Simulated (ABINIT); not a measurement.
# AlPt (Pm-3m) in ABINIT: notebook, part 2 of 2

ABINIT 10.8.3 (patched build). The steps go on from the part before.

## Step 3: Optical spectrum, LDA (cell relaxed at zero pressure by an earlier run)

run.abi

```
# Datasets
ndtset 3

# Pseudopotentials
pp_dirpath "./"
pseudos "Pt.upf, Al.upf"

# Structure
acell 3.03520403 3.03520403 3.03520403 Angstrom
rprim
     1.0000000000     0.0000000000     0.0000000000
     0.0000000000     1.0000000000     0.0000000000
     0.0000000000     0.0000000000     1.0000000000
ntypat 2
znucl 78 13
natom 2
typat 1 2
chkprim 0
chksymtnons 0
tolsym 1.0e-6
xred
            1/2            1/2            1/2
            0.0            0.0            0.0

# Plane-wave basis
ecut 40.0
ecutsm 0.5

# k points
ngkpt 16 16 16
nshiftk 1
shiftk 0.5 0.5 0.5
istwfk *1

# Exchange and correlation
ixc 7

# Bands and occupations
occopt 3
tsmear 0.00499791

# SCF cycle
nstep 80

# Output
iomode 3
prteig 0
prtebands 0

# Dataset 1: ground state
nband1 15
tolvrs1 1.0e-12
prtden1 1
prtwf1 0
kptopt1 1

# Dataset 2: empty bands at fixed density
iscf2 -3
getden2 1
nband2 22
nbdbuf2 4
tolwfr2 1.0e-12
nstep2 120
prtden2 0
kptopt2 1

# Dataset 3: wave functions and velocity matrix elements in the full zone
optdriver3 8
wfk_task3 "wfk_optics_fullbz"
getwfk3 2
nband3 18
kptopt3 1
prtevk3 1
inclvkb3 2
```

optic.abi

```
&FILES
 ddkfile_1 = 'runo_DS3_1_EVK.nc',
 ddkfile_2 = 'runo_DS3_2_EVK.nc',
 ddkfile_3 = 'runo_DS3_3_EVK.nc',
 wfkfile = 'runo_DS3_WFK.nc'
/
&PARAMETERS
 broadening = 0.005512,
 domega = 0.002,
 maxomega = 0.8,
 scissor = 0.000000,
 tolerance = 0.002
/
&COMPUTATIONS
 num_lin_comp = 1,
 lin_comp = 11,
 num_nonlin_comp = 0
/
```

Potentials or basis: PseudoDojo NC SR LDA v0.4.1 standard.

Launch:

```bash
abinit run.abi > log 2>&1
optic optic.abi > optic.log 2>&1
```

run.abo:

```text
.Version 10.8.3 of ABINIT
 DATASET    1 : space group Pm -3 m (#221); Bravais cP (primitive cubic)
================================================================================
 Values of the parameters that define the memory need for DATASET  1.
     intxc =       0    ionmov =       0      iscf =       7    lmnmax =       8
     lnmax =       8     mgfft =      36  mpssoang =       4    mqgrid =    3001
     natom =       2  nloc_mem =       1    nspden =       1   nspinor =       1
    nsppol =       1      nsym =      48    n1xccc =    2501    ntypat =       2
    occopt =       3   xclevel =       1
       mpw =        2302          nfft =       46656          nkpt =         120
================================================================================
================================================================================
[... 13 lines left out ...]
 DATASET    3 : space group Pm -3 m (#221); Bravais cP (primitive cubic)
================================================================================
 Values of the parameters that define the memory need for DATASET  3.
     intxc =       0    ionmov =       0      iscf =       7    lmnmax =       8
     lnmax =       8     mgfft =      36  mpssoang =       4    mqgrid =    3001
     natom =       2  nloc_mem =       1    nspden =       1   nspinor =       1
    nsppol =       1      nsym =      48    n1xccc =    2501    ntypat =       2
    occopt =       3   xclevel =       1
       mpw =        2302          nfft =       46656          nkpt =         120
================================================================================
================================================================================

--------------------------------------------------------------------------------
------------- Echo of variables that govern the present computation ------------
--------------------------------------------------------------------------------
 -outvars: echo values of preprocessed input variables --------
            acell      5.7357043530E+00  5.7357043530E+00  5.7357043530E+00 Bohr
              amu      1.95080000E+02  2.69815390E+01
          chkprim           0
      chksymtnons           0
             ecut      4.00000000E+01 Hartree
           ecutsm      5.00000000E-01 Hartree
           getden1          0
           getden2          1
           getden3          0
           getwfk1          0
           getwfk2          0
           getwfk3          2
             iscf1          7
             iscf2         -3
             iscf3          7
              ixc           7
           jdtset        1    2    3
                       outvar_i_n : Printing only first  50 k-points.
         kptrlatt       16    0    0      0   16    0      0    0   16
[... 354 lines left out ...]
...

--- !EnergyTermsDC
iteration_state     : {dtset: 2, }
comment             : '"Double-counting" decomposition of free energy'
band_energy         : -1.05424447020112E+01
Ewald energy        : -8.99130326425657E+01
psp_core            :  3.01676659541914E+00
xc_dc               : -3.56811664191130E+01
internal            : -1.33119877168271E+02
'-kT*entropy'       : -1.50725122017687E-03
total_energy_dc     : -1.33121384419491E+02
...

================================================================================
== DATASET  3 ==================================================================

--- !DatasetInfo
iteration_state: {dtset: 3, }
dimensions: {natom: 2, nkpt: 120, mband: 18, nsppol: 1, nspinor: 1, nspden: 1, mpw: 2302, }
cutoff_energies: {ecut:  40.0, pawecutdg:  -1.0, }
electrons: {nelect:   2.10000000E+01, charge:   0.00000000E+00, occopt:   3.00000000E+00, tsmear:   4.99791000E-03, }
meta: {optdriver: 8, wfk_task: 7, }
...

 mkfilename : getwfk/=0, take file _WFK from output of DATASET   2.

 Exchange-correlation functional for the present dataset will be:
  LDA: Perdew-Wang 92 LSD fit to Ceperley-Alder data - ixc=7
  J.P.Perdew and Y.Wang, PRB 45, 13244 (1992)

--------------------------------------------------------------------------------

 Computation of velocity matrix elements (DDK)

 Parameters extracted from the Abinit header:
    ecut:     40.0
    nkpt:    4096
    mband:   22
    nsppol:  1
    nspinor: 1
    useylm:  0
    inclvkb: 2
    bmin: 1, bmax: 22
    Computing diagonal and off-diagonal matrix elements
    Between band index bmin: 1, bmax: 22

== END DATASET(S) ==============================================================
================================================================================

 -outvars: echo values of variables after computation  --------
            acell      5.7357043530E+00  5.7357043530E+00  5.7357043530E+00 Bohr
           etotal1    -1.3312138442E+02
           etotal2    -1.3312138442E+02
           etotal3     0.0000000000E+00
            fcart1    -0.0000000000E+00 -0.0000000000E+00 -0.0000000000E+00
                      -0.0000000000E+00 -0.0000000000E+00 -0.0000000000E+00
            fcart3     0.0000000000E+00  0.0000000000E+00  0.0000000000E+00
                       0.0000000000E+00  0.0000000000E+00  0.0000000000E+00
           strten1    -8.9137196014E-06 -8.9137196014E-06 -8.9137196014E-06
                       0.0000000000E+00  0.0000000000E+00  0.0000000000E+00
           strten3     0.0000000000E+00  0.0000000000E+00  0.0000000000E+00
                       0.0000000000E+00  0.0000000000E+00  0.0000000000E+00
           xangst      1.5176020150E+00  1.5176020150E+00  1.5176020150E+00
                       0.0000000000E+00  0.0000000000E+00  0.0000000000E+00
             xred      5.0000000000E-01  5.0000000000E-01  5.0000000000E-01
                       0.0000000000E+00  0.0000000000E+00  0.0000000000E+00
 Calculation completed.
```

What came out:

```yaml
Free_energy: -3622.4174 eV
Pressure: 0.3 GPa
```

Dielectric function (mean over the directions given):
```tsv
energy (eV)	real part	imaginary part
0.33	14.16	0.43
0.98	15.73	2.78
1.63	12.16	6.79
2.29	10.80	10.48
2.94	2.73	7.83
3.70	5.39	6.21
4.35	5.36	6.81
5.01	3.60	5.65
5.66	5.52	5.09
6.31	4.58	7.07
7.08	3.11	7.17
7.73	3.04	6.43
8.38	1.17	7.58
9.03	-0.02	6.69
9.69	-0.52	6.21
10.45	-1.08	5.35
11.10	-1.41	4.56
11.76	-1.67	3.74
12.41	-1.70	3.51
13.06	-1.65	2.41
13.82	-0.87	2.04
14.48	-1.03	1.84
15.13	-0.93	1.66
15.78	-0.73	1.45
16.44	-0.93	1.32
17.20	-0.51	1.07
17.85	-0.44	0.97
18.50	-0.21	0.92
19.16	-0.17	0.93
19.92	-0.11	0.95
```

Caveat: the intraband (Drude) term is left out; spectra need much finer meshes, so this one isn't converged; independent-particle spectra lack excitons.

## Step 4: Optical spectrum, LDA

Changes to run.abi since step 3:

```diff
@@ -8,7 +8,7 @@
 # Structure
-acell 3.03520403 3.03520403 3.03520403 Angstrom
+acell 3*1.0
 rprim
-     1.0000000000     0.0000000000     0.0000000000
-     0.0000000000     1.0000000000     0.0000000000
-     0.0000000000     0.0000000000     1.0000000000
+     5.8421752417     0.0000000000     0.0000000000
+     0.0000000000     5.8421752417     0.0000000000
+     0.0000000000     0.0000000000     5.8421752417
 ntypat 2
@@ -17,5 +17,2 @@
 typat 1 2
-chkprim 0
-chksymtnons 0
-tolsym 1.0e-6
 xred
@@ -25,4 +22,3 @@
 # Plane-wave basis
-ecut 40.0
-ecutsm 0.5
+ecut 952.398519 eV
 
@@ -38,4 +34,4 @@
 # Bands and occupations
-occopt 3
-tsmear 0.00499791
+occopt 6
+tsmear 0.1 eV
 
@@ -59,3 +55,3 @@
 getden2 1
-nband2 22
+nband2 26
 nbdbuf2 4
@@ -70,3 +66,3 @@
 getwfk3 2
-nband3 18
+nband3 22
 kptopt3 1
```

optic.abi is that of step 3.

Potentials or basis: PseudoDojo NC SR LDA v0.4.1 standard.

Launch:

```bash
abinit run.abi > log 2>&1
optic optic.abi > optic.log 2>&1
```

run.abo:

```text
.Version 10.8.3 of ABINIT
 DATASET    1 : space group Pm -3 m (#221); Bravais cP (primitive cubic)
================================================================================
 Values of the parameters that define the memory need for DATASET  1.
     intxc =       0    ionmov =       0      iscf =       7    lmnmax =       8
     lnmax =       8     mgfft =      32  mpssoang =       4    mqgrid =    3001
     natom =       2  nloc_mem =       1    nspden =       1   nspinor =       1
    nsppol =       1      nsym =      48    n1xccc =    2501    ntypat =       2
    occopt =       6   xclevel =       1
       mpw =        1993          nfft =       32768          nkpt =         120
================================================================================
================================================================================
[... 13 lines left out ...]
 DATASET    3 : space group Pm -3 m (#221); Bravais cP (primitive cubic)
================================================================================
 Values of the parameters that define the memory need for DATASET  3.
     intxc =       0    ionmov =       0      iscf =       7    lmnmax =       8
     lnmax =       8     mgfft =      32  mpssoang =       4    mqgrid =    3001
     natom =       2  nloc_mem =       1    nspden =       1   nspinor =       1
    nsppol =       1      nsym =      48    n1xccc =    2501    ntypat =       2
    occopt =       6   xclevel =       1
       mpw =        1993          nfft =       32768          nkpt =         120
================================================================================
================================================================================

--------------------------------------------------------------------------------
------------- Echo of variables that govern the present computation ------------
--------------------------------------------------------------------------------
 -outvars: echo values of preprocessed input variables --------
            acell      1.0000000000E+00  1.0000000000E+00  1.0000000000E+00 Bohr
              amu      1.95080000E+02  2.69815390E+01
             ecut      3.50000000E+01 Hartree
           getden1          0
           getden2          1
           getden3          0
           getwfk1          0
           getwfk2          0
           getwfk3          2
             iscf1          7
             iscf2         -3
             iscf3          7
              ixc           7
           jdtset        1    2    3
[... 349 lines left out ...]
...

--- !EnergyTermsDC
iteration_state     : {dtset: 2, }
comment             : '"Double-counting" decomposition of free energy'
band_energy         : -1.11228039471209E+01
Ewald energy        : -8.82744100235137E+01
psp_core            :  2.85481679647548E+00
xc_dc               : -3.65754521441385E+01
internal            : -1.33117849318298E+02
'-kT*entropy'       :  1.08100980689229E-05
total_energy_dc     : -1.33117838508200E+02
...

================================================================================
== DATASET  3 ==================================================================

--- !DatasetInfo
iteration_state: {dtset: 3, }
dimensions: {natom: 2, nkpt: 120, mband: 22, nsppol: 1, nspinor: 1, nspden: 1, mpw: 1993, }
cutoff_energies: {ecut:  35.0, pawecutdg:  -1.0, }
electrons: {nelect:   2.10000000E+01, charge:   0.00000000E+00, occopt:   6.00000000E+00, tsmear:   3.67493222E-03, }
meta: {optdriver: 8, wfk_task: 7, }
...

 mkfilename : getwfk/=0, take file _WFK from output of DATASET   2.

 Exchange-correlation functional for the present dataset will be:
  LDA: Perdew-Wang 92 LSD fit to Ceperley-Alder data - ixc=7
  J.P.Perdew and Y.Wang, PRB 45, 13244 (1992)

--------------------------------------------------------------------------------

 Computation of velocity matrix elements (DDK)

 Parameters extracted from the Abinit header:
    ecut:     35.0
    nkpt:    4096
    mband:   26
    nsppol:  1
    nspinor: 1
    useylm:  0
    inclvkb: 2
    bmin: 1, bmax: 26
    Computing diagonal and off-diagonal matrix elements
    Between band index bmin: 1, bmax: 26

== END DATASET(S) ==============================================================
================================================================================

 -outvars: echo values of variables after computation  --------
            acell      1.0000000000E+00  1.0000000000E+00  1.0000000000E+00 Bohr
           etotal1    -1.3311783851E+02
           etotal2    -1.3311783851E+02
           etotal3     0.0000000000E+00
            fcart1    -0.0000000000E+00 -0.0000000000E+00 -0.0000000000E+00
                      -0.0000000000E+00 -0.0000000000E+00 -0.0000000000E+00
            fcart3     0.0000000000E+00  0.0000000000E+00  0.0000000000E+00
                       0.0000000000E+00  0.0000000000E+00  0.0000000000E+00
            rprim      5.8421752417E+00  0.0000000000E+00  0.0000000000E+00
                       0.0000000000E+00  5.8421752417E+00  0.0000000000E+00
                       0.0000000000E+00  0.0000000000E+00  5.8421752417E+00
           strten1     3.9699364795E-04  3.9699364795E-04  3.9699364795E-04
                       0.0000000000E+00  0.0000000000E+00  0.0000000000E+00
           strten3     0.0000000000E+00  0.0000000000E+00  0.0000000000E+00
                       0.0000000000E+00  0.0000000000E+00  0.0000000000E+00
           xangst      1.5457729990E+00  1.5457729990E+00  1.5457729990E+00
                       0.0000000000E+00  0.0000000000E+00  0.0000000000E+00
             xred      5.0000000000E-01  5.0000000000E-01  5.0000000000E-01
                       0.0000000000E+00  0.0000000000E+00  0.0000000000E+00
 Calculation completed.
```

optic_0001_0001-linopt.out:

```text
#calculated the component:  1  1  of dielectric function
 #broadening:    0.000000E+00    5.512000E-03
 #scissors shift:    0.000000E+00
 #energy window:    1.292773E+02eV    4.750852E+00Ha
 # Energy(eV)         Im(eps(w))
    2.721139E-01    3.268668E-01
    8.163416E-01    1.700641E+00
    1.360569E+00    4.527138E+00
    1.904797E+00    9.752625E+00
    2.449025E+00    1.377837E+01
    2.993252E+00    5.949806E+00
[... 32 lines left out ...]
    2.095277E+01    8.495828E-01
    2.149700E+01    7.209790E-01
[... 169 lines left out ...]
    1.904797E+00    3.922955E-01
    2.449025E+00    4.206373E-01
    2.993252E+00    2.678391E-01
[... 32 lines left out ...]
    2.095277E+01    1.258799E-01
    2.149700E+01    1.911932E-01
 # Energy(eV)         absorption coeff (in 10^6 m-1) = omega Im(eps) / c n(eps)
    1.632683E-01    3.900124E-02
    7.074960E-01    1.436950E+00
    1.251724E+00    9.059363E+00
    1.795951E+00    1.745650E+01
    2.340179E+00    4.301048E+01
    2.884407E+00    4.011365E+01
[... 32 lines left out ...]
    2.084392E+01    1.240401E+02
    2.138815E+01    1.433407E+02
```

Hardware: 1 thread of Intel Xeon at 2.50GHz (Skylake/Cascade Lake), shared host.

Results:

```
Free energy : -3622.3209 eV
```

Dielectric function (mean over the directions given):
| energy (eV) | real part | imaginary part |
| --- | --- | --- |
| 0.33 | 14.02 | 0.43 |
| 0.76 | 14.56 | 1.58 |
| 1.31 | 13.48 | 4.89 |
| 1.74 | 14.73 | 6.74 |
| 2.29 | 11.42 | 12.50 |
| 2.83 | 3.95 | 7.12 |
| 3.27 | 6.83 | 6.50 |
| 3.81 | 5.34 | 6.22 |
| 4.25 | 4.86 | 6.95 |
| 4.79 | 3.82 | 5.67 |
| 5.33 | 5.83 | 5.67 |
| 5.77 | 4.98 | 7.07 |
| 6.31 | 3.57 | 7.60 |
| 6.75 | 2.74 | 7.61 |
| 7.29 | 2.59 | 6.94 |
| 7.84 | 0.38 | 8.04 |
| 8.27 | -0.23 | 6.70 |
| 8.82 | -0.20 | 5.73 |
| 9.36 | -0.77 | 5.22 |
| 9.80 | -0.67 | 5.01 |
| 10.34 | -1.05 | 4.56 |
| 10.78 | -1.26 | 4.13 |
| 11.32 | -1.01 | 3.59 |
| 11.86 | -1.44 | 3.50 |
| 12.30 | -1.63 | 2.74 |
| 12.84 | -1.38 | 2.00 |
| 13.28 | -0.72 | 1.93 |
| 13.82 | -0.91 | 1.99 |
| 14.37 | -0.82 | 1.78 |
| 14.80 | -0.67 | 1.60 |
| 15.35 | -0.48 | 1.41 |
| 15.89 | -0.77 | 1.27 |
| 16.33 | -0.51 | 0.99 |
| 16.87 | -0.24 | 0.98 |
| 17.31 | -0.26 | 0.95 |
| 17.85 | -0.02 | 0.89 |
| 18.39 | -0.11 | 0.90 |
| 18.83 | 0.10 | 0.88 |
| 19.38 | 0.04 | 0.86 |
| 19.92 | 0.14 | 0.88 |

Caveat: the cutoff is too short for stress, so the log's stress isn't used; the intraband (Drude) term is left out; spectra need much finer meshes, so this one isn't converged; independent-particle spectra lack excitons. Spin-orbit coupling is left out, which matters for the levels of Pt.
